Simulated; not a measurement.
Input and command of a calculation (plane waves; scalar-relativistic PAW potentials unless the input names others):

```yaml
crystal:
  lattice:
    - [0.0, 2.775083664, 2.775083664]
    - [2.775083664, 0.0, 2.775083664]
    - [2.775083664, 2.775083664, 0.0]
  atoms:
    - { symbol: Zn, position: [0.0, 0.0, 0.0], spin: 2.0 }
    - { symbol: Se, position: [0.75, 0.75, 0.75] }
basis:
  ecutwfc: 420
kpoints:
  mp_grid: { grid: [8, 8, 8] }
hamiltonian:
  xc: pbesol
scf:
  occupations: { method: gaussian, width: 0.02 }
  max_iter: 50
output:
  forces: true
  eigenvalues: true
  stress: true
```

```bash
dft run input.yaml --threads 1 --pin off --max-ram 1331MiB --backend cpu --events-out ev --progress --plain --runs-dir out
```

**Question.** What will the program do with this input?

**Answer.** The program refuses it, because of a moment without spin polarisation (crystal.atoms[0].spin: not typed → 2.0). Without that key it is accepted.

Abridged log:
```
Error: inconsistent input (magnetization.spin_polarized): false but per-atom `spin:`, `per_species`, `initial_magnetization`, `magnetic_field`, or `spin_locking` is set
```